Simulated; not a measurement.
Input for the program (plane-wave DFT, PAW):

```yaml
crystal:
  lattice:
    - [3.9468269143, 0.0, 0.0]
    - [0.0, 3.9468269143, 0.0]
    - [0.0, 0.0, 3.9468269143]
  atoms:
    - { symbol: Ba, position: [0.0, 0.0, 0.0] }
    - { symbol: Fe, position: [0.5, 0.5, 0.5], spin: 4.0 }
    - { symbol: O, position: [0.5, 0.5, 0.0] }
    - { symbol: O, position: [0.0, 0.5, 0.5] }
    - { symbol: O, position: [0.5, 0.0, 0.5] }
basis:
  ecutwfc: 420
kpoints:
  mp_grid: { grid: [10, 10, 10] }
  band_path:
    path:
      - [[0.0, 0.0, 0.0], [0.0, 0.5, 0.0], [0.5, 0.5, 0.0], [0.0, 0.0, 0.0], [0.5, 0.5, 0.5], [0.0, 0.5, 0.0]]
      - [[0.5, 0.5, 0.5], [0.5, 0.5, 0.0]]
    npoints: 14
hamiltonian:
  xc: pbe
  hubbard: { sites: [{ species: Fe, l: d, u_eff: 5.3 }] }
scf:
  occupations: { method: gaussian, width: 0.1 }
  n_extra_bands: 12
output:
  forces: true
  stress: true
  eigenvalues: true
  populations: true
  dos: { projected: true, de: 0.02, nscf_kmesh: { grid: [15, 15, 15] } }
  bader: true
magnetization:
  spin_polarized: true
```

Launched with
```bash
dft run input.yaml --threads 2 --pin off --max-ram 5120MiB --backend cpu --events-out ev --progress --plain --runs-dir out
```

Computed with DFT PBE+U, scalar-relativistic, plane waves, PAW.

From the run's log, abridged (iterations and final results):

```
SCF iter   1: F=—  HF=-12131.748979 eV  |F-HF|=—  |Δ(HF+E_count)|=         —  Δρ=4.31e-2 (↑3.74e-2 ↓4.31e-2) dr2=3.07e0  dr2_m=3.60e-1  M=4.000 μB ∫|m|=4.383 μB  β_m=1.00  ethr=3.10e-3  ⟨swp⟩=8.0  Hψ=20242  notcnv=0  defer=103
spin=Collinear: Kerker preconditioning applied to the charge; magnetization (m = ρ↑ − ρ↓) channel mixes plain (no charge-response kernel on spin).
SCF iter   2: F=—  HF=-12131.602669 eV  |F-HF|=—  |Δ(HF+E_count)|=   1.46e-1  Δρ=2.36e-2 (↑2.24e-2 ↓2.36e-2) dr2=2.06e0  dr2_m=5.41e-3  M=4.000 μB ∫|m|=4.463 μB  β_m=1.00  ethr=3.10e-3  ⟨swp⟩=2.1  Hψ=5338  notcnv=0  defer=718
SCF iter   3: F=—  HF=-12131.291970 eV  |F-HF|=—  |Δ(HF+E_count)|=   3.11e-1  Δρ=1.22e-2 (↑1.22e-2 ↓1.14e-2) dr2=2.87e-1  dr2_m=6.12e-3  M=4.033 μB ∫|m|=4.402 μB  β_m=0.30  ethr=3.10e-3  ⟨swp⟩=4.0  Hψ=6356  notcnv=0  defer=712
SCF iter   4: F=—  HF=-12131.314666 eV  |F-HF|=—  |Δ(HF+E_count)|=   2.27e-2  Δρ=8.09e-3 (↑8.09e-3 ↓6.82e-3) dr2=1.47e-1  dr2_m=2.68e-3  M=4.039 μB ∫|m|=4.407 μB  β_m=1.00  ethr=6.53e-4  ⟨swp⟩=2.6  Hψ=6289  notcnv=0  defer=705
SCF iter   5: F=—  HF=-12131.322182 eV  |F-HF|=—  |Δ(HF+E_count)|=   7.52e-3  Δρ=4.48e-3 (↑3.82e-3 ↓4.48e-3) dr2=1.50e-2  dr2_m=3.78e-3  M=4.077 μB ∫|m|=4.390 μB  β_m=0.30  ethr=3.34e-4  ⟨swp⟩=2.7  Hψ=6314  notcnv=0  defer=705
SCF iter   6: F=—  HF=-12131.347029 eV  |F-HF|=—  |Δ(HF+E_count)|=   2.48e-2  Δρ=5.01e-3 (↑2.72e-3 ↓5.01e-3) dr2=1.77e-2  dr2_m=3.98e-3  M=4.090 μB ∫|m|=4.382 μB  β_m=0.30  ethr=3.41e-5  ⟨swp⟩=2.1  Hψ=4728  notcnv=0  defer=705
SCF iter   7: F=—  HF=-12131.357000 eV  |F-HF|=—  |Δ(HF+E_count)|=   9.97e-3  Δρ=2.36e-3 (↑2.36e-3 ↓1.42e-3) dr2=8.79e-4  dr2_m=1.46e-3  M=4.087 μB ∫|m|=4.384 μB  β_m=1.00  ethr=3.41e-5  ⟨swp⟩=2.9  Hψ=6115  notcnv=0  defer=705
SCF iter   8: F=—  HF=-12131.365143 eV  |F-HF|=—  |Δ(HF+E_count)|=   8.14e-3  Δρ=9.83e-4 (↑9.83e-4 ↓7.78e-4) dr2=2.28e-4  dr2_m=2.29e-4  M=4.101 μB ∫|m|=4.384 μB  β_m=0.30  ethr=2.00e-6  ⟨swp⟩=2.6  Hψ=6527  notcnv=0  defer=702
SCF iter   9: F=—  HF=-12131.368961 eV  |F-HF|=—  |Δ(HF+E_count)|=   3.82e-3  Δρ=7.97e-4 (↑7.97e-4 ↓6.01e-4) dr2=6.68e-4  dr2_m=1.20e-4  M=4.103 μB ∫|m|=4.385 μB  β_m=1.00  ethr=5.17e-7  ⟨swp⟩=2.5  Hψ=6087  notcnv=0  defer=702
SCF iter  10: F=—  HF=-12131.370115 eV  |F-HF|=—  |Δ(HF+E_count)|=   1.15e-3  Δρ=4.68e-4 (↑4.68e-4 ↓2.70e-4) dr2=1.11e-4  dr2_m=5.73e-5  M=4.109 μB ∫|m|=4.384 μB  β_m=0.30  ethr=5.17e-7  ⟨swp⟩=2.1  Hψ=4345  notcnv=0  defer=702
SCF iter  11: F=—  HF=-12131.370789 eV  |F-HF|=—  |Δ(HF+E_count)|=   6.74e-4  Δρ=4.16e-4 (↑3.72e-4 ↓4.16e-4) dr2=3.70e-6  dr2_m=8.62e-5  M=4.112 μB ∫|m|=4.383 μB  β_m=0.30  ethr=2.52e-7  ⟨swp⟩=2.5  Hψ=5293  notcnv=0  defer=702
SCF iter  12: F=—  HF=-12131.371179 eV  |F-HF|=—  |Δ(HF+E_count)|=   3.90e-4  Δρ=4.56e-4 (↑3.40e-4 ↓4.56e-4) dr2=1.32e-5  dr2_m=8.68e-5  M=4.114 μB ∫|m|=4.382 μB  β_m=0.30  ethr=8.41e-9  ⟨swp⟩=2.8  Hψ=5692  notcnv=0  defer=702
Mixer restart at iter 12: flushing history
spin-set hold released at iteration 12 (settled: charge residual and site-moment steps within their bounds): the magnetisation degrees of freedom join the quasi-Newton model from the next iteration; the mixer history was flushed
SCF iter  13: F=—  HF=-12131.371392 eV  |F-HF|=—  |Δ(HF+E_count)|=   2.14e-4  Δρ=4.24e-4 (↑3.21e-4 ↓4.24e-4) dr2=1.30e-5  dr2_m=7.60e-5  M=4.116 μB ∫|m|=4.382 μB  β_m=0.62  ethr=8.41e-9  ⟨swp⟩=2.2  Hψ=5629  notcnv=0  defer=702
SCF iter  14: F=—  HF=-12131.371691 eV  |F-HF|=—  |Δ(HF+E_count)|=   2.99e-4  Δρ=1.96e-4 (↑1.96e-4 ↓1.34e-4) dr2=3.55e-6  dr2_m=1.40e-5  M=4.122 μB ∫|m|=4.381 μB  β_m=0.82  ethr=8.41e-9  ⟨swp⟩=2.9  Hψ=6771  notcnv=0  defer=702
SCF iter  15: F=—  HF=-12131.371709 eV  |F-HF|=—  |Δ(HF+E_count)|=   1.73e-5  Δρ=2.25e-4 (↑9.21e-5 ↓2.25e-4) dr2=3.94e-5  dr2_m=6.20e-6  M=4.125 μB ∫|m|=4.380 μB  β_m=0.69  ethr=8.06e-9  ⟨swp⟩=2.3  Hψ=5572  notcnv=0  defer=702
SCF iter  16: F=—  HF=-12131.371704 eV  |F-HF|=—  |Δ(HF+E_count)|=   4.78e-6  Δρ=2.29e-5 (↑1.75e-5 ↓2.29e-5) dr2=4.56e-7  dr2_m=8.32e-8  M=4.125 μB ∫|m|=4.380 μB  β_m=0.84  ethr=8.06e-9  ⟨swp⟩=2.2  Hψ=5504  notcnv=0  defer=702
SCF iter  17: F=-12131.371704 eV  HF=-12131.371704 eV  |F-HF|=2.57e-8  |Δ(HF+E_count)|=   1.38e-8  Δρ=8.94e-6 (↑4.94e-6 ↓8.94e-6) dr2=4.35e-8  dr2_m=1.32e-8  M=4.125 μB ∫|m|=4.380 μB  β_m=0.92  ethr=2.27e-10  ⟨swp⟩=11.8  Hψ=22905  notcnv=0
SCF iter  18: F=-12131.371704 eV  HF=-12131.371704 eV  |F-HF|=2.32e-8  |Δ(HF+E_count)|=   4.52e-9  Δρ=4.01e-6 (↑4.01e-6 ↓3.17e-6) dr2=2.51e-8  dr2_m=1.84e-9  M=4.125 μB ∫|m|=4.380 μB  β_m=1.00  ethr=9.88e-11  ⟨swp⟩=2.3  Hψ=11609  notcnv=0
Mixer restart at iter 18: flushing history
SCF iter  19: F=-12131.371704 eV  HF=-12131.371704 eV  |F-HF|=4.19e-7  |Δ(HF+E_count)|=   6.92e-8  Δρ=1.75e-5 (↑1.06e-5 ↓1.75e-5) dr2=4.32e-7  dr2_m=1.28e-8  M=4.125 μB ∫|m|=4.380 μB  β_m=1.00  ethr=5.71e-11  ⟨swp⟩=2.0  Hψ=5562  notcnv=0  κ⁻¹=1.0e0(r=1)
SCF iter  20: F=-12131.371704 eV  HF=-12131.371704 eV  |F-HF|=1.25e-8  |Δ(HF+E_count)|=   7.04e-8  Δρ=3.17e-6 (↑2.10e-6 ↓3.17e-6) dr2=1.41e-8  dr2_m=2.09e-10  M=4.125 μB ∫|m|=4.380 μB  ethr=5.71e-11  ⟨swp⟩=3.1  Hψ=12061  notcnv=0
SCF 1 converged in 20 iterations: F = -12131.371704 eV  dr2 = 1.41e-8
SCF converged after 20 iterations
an eigenvalue changed by more than its tolerance at an iteration that met the thresholds in force, so the SCF went on 2 times, its first undamped step at iteration 18: the last check found none over its tolerance
Magnetization: 4.1254 μB (24.0627 up, 19.9373 down)
Absolute magnetization: 4.3954 μB (∫|ρ↑−ρ↓|, with the PAW one-centre terms)
Spin contamination: 0.2725 ħ² per cell (⟨S²⟩ above its minimum at these occupations)
Per-site moments (μB) at R_I (Å): [(0.00709949, 1.15121658), (3.64034881, 0.81403305), (0.03591197, 0.81403305), (0.03591197, 0.81403305), (0.03591197, 0.81403305)]
Free energy (F): -12131.371704 eV
Harris-Foulkes:  -12131.371704 eV  (|F-HF|=1.25e-8)
Internal energy: -12131.363929 eV  (E = F + TS)
E sigma→0 (E₀):  -12131.367816 eV
Entropy (-TS):   -0.007775 eV (-1.555 meV/atom)
Fermi energy:    10.685601 eV
--- Per-component energies (eV) ---
  E_band       = -314.870172
  E_kinetic    = 1033.580292
  E_local      = -4116.717956  (includes V_loc(G=0)·N_el)
  E_nonlocal   = 421.461879
  E_hartree    = 1680.650553
  E_xc         = -507.746970
  E_vxc        = -570.467657  (∫ρ·V_xc dr)
  E_hubbard    = 2.483871  (on-site DFT+U / exact-exchange correction)
  E_vhub       = -10.466270  (the Hubbard potential's part of the band-sum identity)
  E_paw        = -7062.499670  (= ΣΔE_a)
  E_vpaw       = -433.570959  (= ΣTr[D̂ρ^β])
  E_aug_tail   = 0.008216  (compensation charges beyond the density's cutoff)
  E_ewald      = -3582.584143
  E_smearing   = -0.007775  (= −TS)
--- Forces (eV/Å), atoms counted from 1 ---
  atom   1  Ba     0.00000000     0.00000000     0.00000000
  atom   2  Fe     0.00000000     0.00000000     0.00000000
  atom   3  O      0.00000000     0.00000000     0.00000000
  atom   4  O      0.00000000     0.00000000     0.00000000
  atom   5  O      0.00000000     0.00000000     0.00000000
--- Stress (GPa, compression-positive) ---
        7.660338       0.000000       0.000000
        0.000000       7.660338       0.000000
        0.000000       0.000000       7.660338
  P = ⅓ Tr σ = 7.6603 GPa (76.603 kbar)
--- Band table (eV; the first three rows and the last of 112) ---
  k-point 0 ↑: bands = ["-80.7032", "-46.6414", "-46.6414", "-46.6414", "-13.7118", "-6.7378", "-5.9507", "-5.9507", "1.0462", "1.0462", "1.0462", "3.4726", "3.4726", "3.4726", "5.3670", "5.3670", "7.3367", "7.3367", "7.3367", "9.4320", "9.4320", "9.4320", "10.4607", "10.4607", "10.4607", "16.0605", "16.0605", "17.6314", "19.1021", "19.1021", "19.1021", "21.5014", "22.1950", "22.5333"]
  k-point 1 ↑: bands = ["-80.7032", "-46.6415", "-46.6414", "-46.6414", "-13.6975", "-6.7440", "-5.9563", "-5.9470", "1.0581", "1.0581", "1.0897", "3.4712", "3.4712", "3.4738", "4.9980", "5.3667", "7.3138", "7.3138", "7.6288", "9.3481", "9.4238", "9.4238", "10.3511", "10.4255", "10.4255", "16.2448", "16.2593", "17.8736", "19.1276", "19.2613", "19.2613", "21.6072", "22.1565", "22.5306"]
  k-point 2 ↑: bands = ["-80.7032", "-46.6417", "-46.6413", "-46.6413", "-13.6596", "-6.7819", "-5.9436", "-5.9375", "1.0888", "1.0888", "1.2021", "3.4713", "3.4713", "3.4770", "4.2874", "5.3658", "7.2356", "7.2356", "8.1172", "9.1423", "9.4260", "9.4260", "10.1029", "10.3304", "10.3304", "16.7311", "16.8085", "18.5440", "19.1984", "19.6807", "19.6807", "21.7108", "22.0506", "22.5200"]
  k-point 55 ↓: bands = ["-76.0336", "-42.0857", "-42.0857", "-42.0857", "-13.3589", "-5.7755", "-5.7755", "-5.7755", "0.3363", "0.3363", "0.3363", "4.5787", "6.6681", "6.6681", "8.6741", "8.6741", "8.6741", "10.7519", "10.7519", "10.7519", "13.5785", "13.5785", "13.5785", "15.5246", "15.5246", "17.7358", "17.7358", "17.7358", "21.6070", "21.6070", "21.8171", "21.8171", "21.8171", "22.0814"]
Occupation matrices written to <dir>
--- Löwdin populations: 5 sites ---
  site symbol q [e]    m [muB]
     0     Ba      8.2541     0.0107
     1     Fe     14.4307     3.7935
     2      O      6.9636     0.0933
     3      O      6.9636     0.0933
     4      O      6.9636     0.0933
  spilling = 0.009644 (of n_electrons = 44.000000)
--- Bader charges: 5 sites ---
  site symbol charge [e]  shift [e]    m [muB]
     0     Ba      1.5401     0.0000     0.0178
     1     Fe      1.8710     0.0014     3.9110
     2      O     -1.1371     0.0005     0.0655
     3      O     -1.1370     0.0005     0.0655
     4      O     -1.1370     0.0005     0.0655
  estimated error of the sums over rays = 5.0e-4 e
```

Self-consistency was reached.

The run took 47 s on 2 threads of Arm Neoverse V2, on a shared host, peak memory 0.58 GiB.

The state reached may not be the lowest one. Spin-orbit coupling is left out, which matters for the bands of heavy elements. The cell holds one magnetic atom, so it can only be ferromagnetic; an antiferromagnetic order may lie lower.